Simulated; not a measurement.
## Two states of LiMn2O4

```
Li Mn O
1.0
     0.00000    4.14041    4.14041
     4.14041    0.00000    4.14041
     4.14041    4.14041    0.00000
Li Mn O
2 4 8
Direct
  0.12500 0.12500 0.12500
  0.87500 0.87500 0.87500
  0.50000 0.50000 0.50000
  0.00000 0.50000 0.50000
  0.50000 0.50000 0.00000
  0.50000 0.00000 0.50000
  0.26100 0.26100 0.26100
  0.28300 0.73900 0.73900
  0.26100 0.26100 0.71700
  0.73900 0.28300 0.73900
  0.71700 0.26100 0.26100
  0.73900 0.73900 0.73900
  0.26100 0.71700 0.26100
  0.73900 0.73900 0.28300
```

Method: PBE; PAW, plane waves to 420 eV, 5×5×5 Γ-centred mesh, fermi-dirac occupations (width 0.1 eV), atoms fixed. The cell carries a charge of -1 e on a uniform background.

State A: Mn3 up, Mn4 up, Mn5 down, Mn6 down (collinear spin). State B: Mn3 up, Mn4 up, Mn5 up, Mn6 up (collinear spin).

**Question.** Compare the two self-consistent states.

**Answer.** State B is lower by 14.3 meV an atom at zero smearing; in free energy at this smearing B lies -11.8 meV an atom from A.

```
state  free energy (meV/atom)  largest moment in a small sphere (μB)  net moment (μB/cell)  gap on mesh (eV)  pressure (GPa)  largest force (eV/Å)
    A                    11.8                                   2.49                  0.00             metal             n/a                  0.62
    B                     0.0                                   1.96                  9.06             metal             n/a                  0.67
```

Origin: a database entry at a rescaled volume. Caveats: semilocal functionals often miss the gap of such magnets; charged cell with a uniform background.

Cost: of two timed runs behind this (inputs of 14 atoms), the shorter took 87 s of wall time and the longer 2 min, on 2 threads of Arm Neoverse V1. Launch command: `dft run input.yaml --threads 2 --pin off --max-ram 5120MiB --backend cpu --events-out ev --progress --plain --runs-dir out`. The hosts were shared, and the program was a development build.
